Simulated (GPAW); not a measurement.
Sn2Pt:

```
Pt Sn
1.0
     0.00000    3.21250    3.21250
     3.21250    0.00000    3.21250
     3.21250    3.21250    0.00000
Pt Sn
1 2
Direct
  0.00000 0.00000 0.00000
  0.75000 0.75000 0.75000
  0.25000 0.25000 0.25000
```

Base run:

| Quantity | Value |
| --- | --- |
| Program | GPAW 26.7.0 |
| Functional | revPBE |
| Potentials or basis | the program's PAW data sets (release 1.2.1) made for this functional |
| Cutoff | 600 eV |
| Basis | pw |
| k mesh | 7 × 7 × 7 |
| Occupations | fermi-dirac, width 0.05 eV |
| Spin | no spin polarisation |

Its results: band gap on the k mesh none (metal or under the smearing width); pressure 7.8 GPa.

Question: The run is repeated on the same cell with these changes: functional from revPBE to RPBE. What comes out?

Answer: Band gap on the k mesh none (metal or under the smearing width); pressure 8.5 GPa.

Wall times with 3 atoms in the input: revPBE single point, 20 s; RPBE single point, 20 s. They ran on one thread of AMD EPYC 9R45 (Zen 5). The times give a sense of scale, and aren't a controlled comparison. The hosts were shared with other jobs, which can slow a run.
